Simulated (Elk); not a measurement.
# HgTe (Coloradoite) (F-43m) in Elk: further runs

Runs on HgTe (Coloradoite). Level: LDA. Tasks: equation of state.

All numbers are computed with Elk 11.2.3 (patched build); they aren't measurements. Logs are shortened: lines on timing, memory, paths and dates and some standing lists are left out, and cuts for length are marked.

**The experiment to reproduce.**

A printed reference work, monograph reports, for a bulk crystal of HgTe: bulk modulus 43 GPa.

The runs below are set against these values where they give the same quantity.

## 1. Starting point

The structure is cubic, space group F-43m (No. 216). The conventional cell has a = 6.429 Å, b = 6.429 Å, c = 6.429 Å, α = 90.00°, β = 90.00°, γ = 90.00°. Hg (site symmetry -43m) is surrounded by 4 Te at 2.78 Å. Te (site symmetry -43m) has 4 Hg at 2.78 Å as nearest neighbours.

## 2. Equation of state, LDA, 31.22 Å³/atom (volume scaled by 0.94)

elk.in reads:

```
tasks
  0

xctype
  3

rgkmax
  10.0

gmaxvr
  20.0

lmaxapw
  10

lmaxo
  8

nrmtscf
  1.5

nxlo
  2

lorbcnd
  .true.

nempty
  8

epspot
  1e-06

epsengy
  1e-05

maxscl
  120

stype
  3

swidth
  0.001837466

tforce
  .true.

sppath
  './'

avec
  0.00000000000 5.95051994232 5.95051994232
  5.95051994232 0.00000000000 5.95051994232
  5.95051994232 5.95051994232 0.00000000000

atoms
  2
  'Hg.in'
  1
  0.0000000000 0.0000000000 0.0000000000   0.000 0.000 0.000
  'Te.in'
  1
  0.7500000000 0.7500000000 0.7500000000   0.000 0.000 0.000

ngridk
  7 7 7
```

Hg.in reads:

```
 'Hg'                                       : spsymb
 'mercury'                                  : spname
  -80.0000                                  : spzn
   365653.2015                              : spmass
  0.223607E-06    2.5600    36.5968    700    : rminsp, rmt, rmaxsp, nrmt
  22                                        : nstsp
   1   0   1   2.00000  T                   : nsp, lsp, ksp, occsp, spcore
   2   0   1   2.00000  T
   2   1   1   2.00000  T
   2   1   2   4.00000  T
   3   0   1   2.00000  T
   3   1   1   2.00000  T
   3   1   2   4.00000  T
   3   2   2   4.00000  T
   3   2   3   6.00000  T
   4   0   1   2.00000  T
   4   1   1   2.00000  T
   4   1   2   4.00000  T
   4   2   2   4.00000  T
   4   2   3   6.00000  T
   4   3   3   6.00000  T
   4   3   4   8.00000  T
   5   0   1   2.00000  T
   5   1   1   2.00000  F
   5   1   2   4.00000  F
   5   2   2   4.00000  F
   5   2   3   6.00000  F
   6   0   1   2.00000  F
   1                                        : apword
    0.1500   0  F                           : apwe0, apwdm, apwve
   0                                        : nlx
   5                                        : nlorb
   0   2                                    : lorbl, lorbord
    0.1500   0  F                           : lorbe0, lorbdm, lorbve
    0.1500   1  F
   1   2                                    : lorbl, lorbord
    0.1500   0  F                           : lorbe0, lorbdm, lorbve
    0.1500   1  F
   2   2                                    : lorbl, lorbord
    0.1500   0  F                           : lorbe0, lorbdm, lorbve
    0.1500   1  F
   1   2                                    : lorbl, lorbord
    0.1500   0  F                           : lorbe0, lorbdm, lorbve
   -2.2710   0  T
   2   2                                    : lorbl, lorbord
    0.1500   0  F                           : lorbe0, lorbdm, lorbve
   -0.3442   0  T
```

Te.in reads:

```
 'Te'                                       : spsymb
 'tellurium'                                : spname
  -52.0000                                  : spzn
   232600.5708                              : spmass
  0.277350E-06    2.3700    40.9670    600    : rminsp, rmt, rmaxsp, nrmt
  17                                        : nstsp
   1   0   1   2.00000  T                   : nsp, lsp, ksp, occsp, spcore
   2   0   1   2.00000  T
   2   1   1   2.00000  T
   2   1   2   4.00000  T
   3   0   1   2.00000  T
   3   1   1   2.00000  T
   3   1   2   4.00000  T
   3   2   2   4.00000  T
   3   2   3   6.00000  T
   4   0   1   2.00000  T
   4   1   1   2.00000  T
   4   1   2   4.00000  T
   4   2   2   4.00000  F
   4   2   3   6.00000  F
   5   0   1   2.00000  F
   5   1   1   2.00000  F
   5   1   2   2.00000  F
   1                                        : apword
    0.1500   0  F                           : apwe0, apwdm, apwve
   0                                        : nlx
   5                                        : nlorb
   0   2                                    : lorbl, lorbord
    0.1500   0  F                           : lorbe0, lorbdm, lorbve
    0.1500   1  F
   1   2                                    : lorbl, lorbord
    0.1500   0  F                           : lorbe0, lorbdm, lorbve
    0.1500   1  F
   2   2                                    : lorbl, lorbord
    0.1500   0  F                           : lorbe0, lorbdm, lorbve
    0.1500   1  F
   2   2                                    : lorbl, lorbord
    0.1500   0  F                           : lorbe0, lorbdm, lorbve
   -1.5022   0  T
   0   2                                    : lorbl, lorbord
    0.1500   0  F                           : lorbe0, lorbdm, lorbve
   -0.5594   0  T
```

Potentials or basis: APW+lo converged.

Command:

```
OMP_NUM_THREADS=2 elk
```

INFO.OUT:

```text
┌─────────────────────────┐
│ Elk code version 11.2.3 │
└─────────────────────────┘

All units are atomic (Hartree, Bohr, etc.)

┌─────────────────────────────────────────────────┐
│ Ground-state run starting from atomic densities │
└─────────────────────────────────────────────────┘

Lattice vectors :
   0.000000000       5.950519942       5.950519942
   5.950519942       0.000000000       5.950519942
   5.950519942       5.950519942       0.000000000

Reciprocal lattice vectors :
 -0.5279526300      0.5279526300      0.5279526300
  0.5279526300     -0.5279526300      0.5279526300
  0.5279526300      0.5279526300     -0.5279526300

Unit cell volume      :    421.4002032
Brillouin zone volume :   0.5886333503

Muffin-tin inner radius fraction :   0.1000000000E-01

Nuclei treated as point charges

Species : 1 (Hg)
 parameters loaded from : Hg.in
 name : mercury
 nuclear charge    :   -80.00000000
 electronic charge :    80.00000000
 atomic mass :    365653.2015
 muffin-tin radius :    2.560000000
 number of radial points in muffin-tin :   1049
 inner part over the whole radius :   0.9953850989E-02
 number on inner part of muffin-tin    :    759
 approximate nuclear radius :   0.1038385165E-03
 number of mesh points to nuclear radius :    413
 atomic positions (lattice), magnetic fields (Cartesian) :
  1 :   0.00000000  0.00000000  0.00000000    0.00000000  0.00000000  0.00000000

Species : 2 (Te)
 parameters loaded from : Te.in
 name : tellurium
 nuclear charge    :   -52.00000000
 electronic charge :    52.00000000
 atomic mass :    232600.5708
 muffin-tin radius :    2.370000000
 number of radial points in muffin-tin :    897
 inner part over the whole radius :   0.9840002498E-02
 number on inner part of muffin-tin    :    644
 approximate nuclear radius :   0.8944870508E-04
 number of mesh points to nuclear radius :    339
 atomic positions (lattice), magnetic fields (Cartesian) :
  1 :   0.75000000  0.75000000  0.75000000    0.00000000  0.00000000  0.00000000

Total number of atoms per unit cell :    2
Total muffin-tin volume :    126.0376353
 ratio of muffin-tin to unit cell volume :   0.2990924881

Spin treatment :
 spin-unpolarised

Number of Bravais lattice symmetries :   48
Number of crystal symmetries         :   24
Crystal has no inversion symmetry
Complex Hermitian eigensolver will be used

k-point grid :      7     7     7
k-point offset :    0.000000000       0.000000000       0.000000000
k-point set is reduced with full crystal symmetry group
Total number of k-points :       30

Muffin-tin radius times maximum |G+k| :    10.00000000
 using average radius
Maximum |G+k| for APW functions       :    4.056795132
Maximum (1/2)|G+k|²                   :    8.228793371
Maximum |G| for potential and density :    20.00000000
Constant for pseudocharge density :   13
 order of it for each species :   20  20
 order of it for pair densities of each species (exact exchange by exxq0 0: 22) :   20  18
Radial integration step length :    1

G-vector grid sizes :     54    54    54
Number of G-vectors :    57001

Maximum angular momentum used for
 APW functions            :   10
 outer part of muffin-tin :    8
 inner part of muffin-tin :    2

Total nuclear charge    :   -132.0000000
Total core charge       :    98.00000000
Total valence charge    :    34.00000000
Total excess charge     :    0.000000000
Total electronic charge :    132.0000000

Effective Wigner radius, rₛ :   0.9134344777

Number of empty states         :     16
Total number of valence states :     34
Total number of core states    :     98

Conduction state local-orbitals added automatically
Third-order local-orbitals added for an l without core states : F
Total number of local-orbitals :    226

Exchange-correlation functional :      3     0     0
 Perdew-Wang/Ceperley-Alder, Phys. Rev. B 45, 13244 (1992)
 gradient requirement :    0
 local density approximation (LDA)

Smearing type :    3
[... 16 lines left out ...]

Energies :
 Fermi                       :     0.78199707165035E-01
[... 54 lines left out ...]
 muffin-tins (core leakage)
  species : 1 (Hg)
   atom 1                    :    78.33477559     (  0.2926915786E-03)
  species : 2 (Te)
   atom 1                    :    49.41983090     (  0.1507266877E-02)
 total in muffin-tins        :    127.7546065
 total calculated charge     :    131.9983006
 total charge                :    132.0000000
 error                       :   0.1699438223E-02

RMS change in Kohn-Sham potential (target) :   0.1042369996     (  0.1000000000E-05)
Absolute change in total energy (target)   :   0.3667981592     (  0.1000000000E-04)

[... 13 loops left out; their totals and residuals stand in TOTENERGY.OUT and RMSDVS.OUT ...]

┌──────────────────┐
│ Loop number : 16 │
└──────────────────┘

Energies :
 Fermi                       :     0.20107581314537
 sum of occupied eigenvalues :     -16238.347867472
 electron kinetic            :      29850.906342538
 core electron kinetic       :      29474.415157571
 Coulomb                     :     -55759.864773863
 Coulomb potential           :     -45381.302833157
 nuclear-nuclear             :     -2033.9689666887
 electron-nuclear            :     -62102.395967817
 Madelung                    :     -33069.213357285
 xc potential                :     -707.95137685249
 exchange                    :     -520.02050631045
 correlation                 :     -13.395456890250
 electron entropic           :    -0.23190409558088E-04
 total energy                :     -26442.374417717

Density of states at Fermi energy :    2.196440314
 (states/Hartree/unit cell)

Estimated indirect band gap :   0.2167708675E-01
 from k-point 1 to k-point 5
Estimated direct band gap   :   0.3593384179E-01
 at k-point 2

Charges :
 core                        :    98.00000000
 valence                     :    34.00000000
 interstitial                :    4.187085325
 muffin-tins (core leakage)
  species : 1 (Hg)
   atom 1                    :    78.49539618     (  0.2758847115E-03)
  species : 2 (Te)
   atom 1                    :    49.31751849     (  0.1475320531E-02)
 total in muffin-tins        :    127.8129147
 total calculated charge     :    131.9983424
 total charge                :    132.0000000
 error                       :   0.1657565550E-02

RMS change in Kohn-Sham potential (target) :   0.7300749332E-08 (  0.1000000000E-05)
Absolute change in total energy (target)   :   0.5130448699E-05 (  0.1000000000E-04)

Convergence targets achieved

┌──────────────────┐
│ Loop number : 17 │
└──────────────────┘

Energies :
 Fermi                       :     0.20107581282347
 sum of occupied eigenvalues :     -16238.347867517
 electron kinetic            :      29850.906342547
 core electron kinetic       :      29474.415157649
 Coulomb                     :     -55759.864773890
 Coulomb potential           :     -45381.302833318
 nuclear-nuclear             :     -2033.9689666887
 electron-nuclear            :     -62102.395967849
 Madelung                    :     -33069.213357230
 xc potential                :     -707.95137674573
 exchange                    :     -520.02050631014
 correlation                 :     -13.395456890355
 electron entropic           :    -0.23190409541732E-04
 total energy                :     -26442.374417734

Density of states at Fermi energy :    2.196440313
 (states/Hartree/unit cell)

Estimated indirect band gap :   0.2167708716E-01
 from k-point 1 to k-point 5
Estimated direct band gap   :   0.3593384181E-01
 at k-point 2

Charges :
 core                        :    98.00000000
 valence                     :    34.00000000
 interstitial                :    4.187085321
 muffin-tins (core leakage)
  species : 1 (Hg)
   atom 1                    :    78.49539618     (  0.2758847036E-03)
  species : 2 (Te)
   atom 1                    :    49.31751850     (  0.1475320520E-02)
 total in muffin-tins        :    127.8129147
 total calculated charge     :    131.9983424
 total charge                :    132.0000000
 error                       :   0.1657565532E-02

┌──────────────────────────────┐
│ Self-consistent loop stopped │
└──────────────────────────────┘

Warning : core states of species 1 leak from the muffin-tin :   0.2758847036E-03

Warning : core states of species 2 leak from the muffin-tin :   0.1475320520E-02

Wrote STATE.OUT

Forces :
 species :    1 (Hg)
  atom :    1
   Hellmann-Feynman          :     0.00000000    0.00000000    0.00000000
   IBS                       :    -0.00000000   -0.00000000    0.00000000
   total force               :     0.00000000   -0.00000000    0.00000000
   total magnitude           :     0.00000000
 species :    2 (Te)
  atom :    1
   Hellmann-Feynman          :     0.00000000   -0.00000000   -0.00000000
   IBS                       :    -0.00000000    0.00000000    0.00000000
   total force               :    -0.00000000    0.00000000    0.00000000
   total magnitude           :     0.00000000
```

Run time: 2 min. Hardware: 2 threads of Arm Neoverse V1, shared host; peak memory 0.26 GiB.

Results:

* Free energy: -719533.6635 eV
* Band gap on the k mesh: none (metal or under the smearing width)
* Density of states at the Fermi level: 0.08 states/eV per cell

Caveat: some core charge leaks from the spheres.

## 3. Equation of state, LDA, 31.89 Å³/atom (volume scaled by 0.96)

elk.in, as its differences from that of step 2:

```diff
@@ -52,5 +52,5 @@
 avec
-  0.00000000000 5.95051994232 5.95051994232
-  5.95051994232 0.00000000000 5.95051994232
-  5.95051994232 5.95051994232 0.00000000000
+  0.00000000000 5.99242639302 5.99242639302
+  5.99242639302 0.00000000000 5.99242639302
+  5.99242639302 5.99242639302 0.00000000000
```

Hg.in is that of step 2.

Te.in is that of step 2.

Potentials or basis: APW+lo converged.

Command:

```
OMP_NUM_THREADS=2 elk
```

Wall time 2.1 min (2 threads of Arm Neoverse V1, shared host); peak memory 0.26 GiB.

Results (log left out):

* Free energy: -719533.6888 eV
* Band gap on the k mesh: none (metal or under the smearing width)
* Density of states at the Fermi level: 0.08 states/eV per cell

Caveat: some core charge leaks from the spheres.

## 4. Equation of state, LDA, 32.55 Å³/atom (volume scaled by 0.98)

elk.in, as its differences from that of step 3:

```diff
@@ -52,5 +52,5 @@
 avec
-  0.00000000000 5.99242639302 5.99242639302
-  5.99242639302 0.00000000000 5.99242639302
-  5.99242639302 5.99242639302 0.00000000000
+  0.00000000000 6.03375477744 6.03375477744
+  6.03375477744 0.00000000000 6.03375477744
+  6.03375477744 6.03375477744 0.00000000000
```

Hg.in is that of step 3.

Te.in is that of step 3.

Command:

```
OMP_NUM_THREADS=2 elk
```

Run time: 2.1 min. Hardware: 2 threads of Arm Neoverse V1, shared host; peak memory 0.26 GiB.

Results (log left out):

```
Free energy                          : -719533.7038 eV
Band gap on the k mesh               : none (metal or under the smearing width)
Density of states at the Fermi level : 0.08 states/eV per cell
```

Caveat: some core charge leaks from the spheres.

## 5. Equation of state, LDA, 33.22 Å³/atom

elk.in, as its differences from that of step 4:

```diff
@@ -52,5 +52,5 @@
 avec
-  0.00000000000 6.03375477744 6.03375477744
-  6.03375477744 0.00000000000 6.03375477744
-  6.03375477744 6.03375477744 0.00000000000
+  0.00000000000 6.07452462761 6.07452462761
+  6.07452462761 0.00000000000 6.07452462761
+  6.07452462761 6.07452462761 0.00000000000
```

Hg.in is that of step 4.

Te.in is that of step 4.

Command:

```
OMP_NUM_THREADS=2 elk
```

Wall time 2.2 min (2 threads of Arm Neoverse V1, shared host); peak memory 0.27 GiB.

Results (log left out):

```yaml
Free_energy: -719533.7097 eV
Band_gap_on_the_k_mesh: none (metal or under the smearing width)
Density_of_states_at_the_Fermi_level: 0.08 states/eV per cell
```

Caveat: some core charge leaks from the spheres.

## 6. Equation of state, LDA, 33.88 Å³/atom (volume scaled by 1.02)

elk.in, as its differences from that of step 5:

```diff
@@ -52,5 +52,5 @@
 avec
-  0.00000000000 6.07452462761 6.07452462761
-  6.07452462761 0.00000000000 6.07452462761
-  6.07452462761 6.07452462761 0.00000000000
+  0.00000000000 6.11475443997 6.11475443997
+  6.11475443997 0.00000000000 6.11475443997
+  6.11475443997 6.11475443997 0.00000000000
```

Hg.in is that of step 5.

Te.in is that of step 5.

Potentials or basis: APW+lo converged.

Command:

```
OMP_NUM_THREADS=2 elk
```

Run time: 2.3 min. Hardware: 2 threads of Arm Neoverse V1, shared host; peak memory 0.27 GiB.

It converged, with:

```yaml
Free_energy: -719533.7077 eV
Band_gap_on_the_k_mesh: none (metal or under the smearing width)
Density_of_states_at_the_Fermi_level: 0.08 states/eV per cell
```

Caveat: some core charge leaks from the spheres.

## 7. Equation of state, LDA, 34.54 Å³/atom (volume scaled by 1.04)

elk.in, as its differences from that of step 6:

```diff
@@ -52,5 +52,5 @@
 avec
-  0.00000000000 6.11475443997 6.11475443997
-  6.11475443997 0.00000000000 6.11475443997
-  6.11475443997 6.11475443997 0.00000000000
+  0.00000000000 6.15446175024 6.15446175024
+  6.15446175024 0.00000000000 6.15446175024
+  6.15446175024 6.15446175024 0.00000000000
```

Hg.in is that of step 6.

Te.in is that of step 6.

Command:

```
OMP_NUM_THREADS=2 elk
```

It took 2.3 min on 2 threads of Arm Neoverse V1, shared host; peak memory 0.27 GiB.

The run converged. Its results:

* Free energy: -719533.6983 eV
* Band gap on the k mesh: none (metal or under the smearing width)
* Density of states at the Fermi level: 0.09 states/eV per cell

Caveat: some core charge leaks from the spheres.

## 8. Equation of state, LDA, 35.21 Å³/atom (volume scaled by 1.06)

elk.in, as its differences from that of step 7:

```diff
@@ -52,5 +52,5 @@
 avec
-  0.00000000000 6.15446175024 6.15446175024
-  6.15446175024 0.00000000000 6.15446175024
-  6.15446175024 6.15446175024 0.00000000000
+  0.00000000000 6.19366320048 6.19366320048
+  6.19366320048 0.00000000000 6.19366320048
+  6.19366320048 6.19366320048 0.00000000000
```

Hg.in is that of step 7.

Te.in is that of step 7.

Command:

```
OMP_NUM_THREADS=2 elk
```

Wall time 2.4 min (2 threads of Arm Neoverse V1, shared host); peak memory 0.27 GiB.

Results (log left out):

| Item | Value |
| --- | --- |
| Free energy | -719533.6829 eV |
| Band gap on the k mesh | none (metal or under the smearing width) |
| Density of states at the Fermi level | 0.09 states/eV per cell |

Caveat: some core charge leaks from the spheres.

## 9. Equation of state, LDA

Potentials or basis: APW+lo converged.

This step only gathers the single runs of the series.

Results:

```yaml
Equilibrium_volume: 33.36 Å³/atom
Bulk_modulus: 47 GPa
Pressure_derivative_of_the_bulk_modulus: "5.1 (rough: it moves with the points fitted)"
```

Energy against volume, from the lowest point:
| volume (Å³/atom) | energy (meV/atom) |
| --- | --- |
| 31.223 | 23.07 |
| 31.887 | 10.46 |
| 32.551 | 2.94 |
| 33.215 | 0.00 |
| 33.880 | 1.01 |
| 34.544 | 5.69 |
| 35.208 | 13.40 |

## 10. The reference run

An earlier run on the cell as given: functional PBEsol; potentials or basis APW+lo converged; rgkmax 10; k mesh 7 × 7 × 7; occupations fermi-dirac, width 0.05 eV; no spin polarisation.

- Band gap on the k mesh: none (metal or under the smearing width)
- Density of states at the Fermi level: 0.08 states/eV per cell

## 11. Against experiment

Step 9. Against the measured bulk modulus of HgTe, 43 GPa (a printed reference work, monograph), the calculated 47 GPa is off by +10.0 %. The fit is for a static lattice scaled at fixed shape and fixed fractional positions.
